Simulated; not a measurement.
## GaP: equation of state with LDA

Crystal: GaP.

```
Ga P
1.0
     3.84172    0.00000    0.00000
    -1.92086    3.32703    0.00000
     0.00000    0.00000    6.33293
Ga P
2 2
Direct
  0.33333 0.66667 0.00005
  0.66667 0.33333 0.50005
  0.33333 0.66667 0.37395
  0.66667 0.33333 0.87395
```

Measurements of this composition are mostly on another form, of space group No. 216.

```json
{"Program": "unnamed code", "Task": "equation of state", "Functional": "LDA", "Potentials or basis": "built-in PAW", "Cutoff": "420 eV", "Density cutoff": "1680 eV", "k mesh": "8 × 8 × 4", "Occupations": "fermi-dirac, width 0.05 eV", "Spin": "no spin polarisation"}
```

```json
{"Equilibrium volume": "19.58 Å³/atom", "Bulk modulus at fixed shape and positions": "90 GPa", "Pressure derivative of the bulk modulus": "4.5"}
```

Energy against volume, from the lowest point:
```tsv
volume (Å³/atom)	energy (meV/atom)
19.022	4.31
19.427	0.00
19.831	0.60
20.236	5.56
20.641	14.44
21.046	26.81
21.450	42.28
```

All runs of the series together: 22 s on 2 threads of Arm Neoverse V1 (shared host).

Caveat: the cell was scaled at fixed shape and fractional positions, which overstates the stiffness of a crystal with free parameters, most of all of layers and chains.
